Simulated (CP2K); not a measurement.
AlPt3:

```
Pt Al
1.0
     3.88993    0.00000    0.00000
     0.00000    3.88993    0.00000
     0.00000    0.00000    3.88993
Pt Al
3 1
Direct
  0.50000 0.00000 0.50000
  0.50000 0.50000 0.00000
  0.00000 0.50000 0.50000
  0.00000 0.00000 0.00000
```

The cell comes from a database or a generator and needn't be the stable form of this composition.

Base run:

- Program: CP2K 2026.2
- Functional: BEEF-vdW
- Potentials or basis: POTENTIAL_UZH Pt GTH-PBE-q18, Al GTH-PBE-q3; TZVP-MOLOPT-PBE-GTH basis
- Density cutoff: 9184 eV
- k mesh: 7 × 7 × 7
- Occupations: fermi-dirac, width 0.05 eV
- Spin: no spin polarisation

Its results: band gap on the k mesh none (metal or under the smearing width); pressure 8.6 GPa.

Q: The run is repeated on the same cell with these changes: functional from BEEF-vdW to r2SCAN. What comes out?

A: Band gap on the k mesh none (metal or under the smearing width); pressure 0.6 GPa.

Caveats: the potentials were made for another functional, which shifts forces and pressure; the basis of atomic orbitals isn't converged, which shifts pressures, moduli and gaps.

Of two timed runs behind this (inputs of 4 atoms), the shorter needed 71 s of wall time and the longer 2.6 min, on one thread of Arm Neoverse V2. Launch command: `OMP_NUM_THREADS=1 cp2k.psmp -i alpt3_charges.inp -o alpt3_charges.out`. The hosts were shared with other jobs.
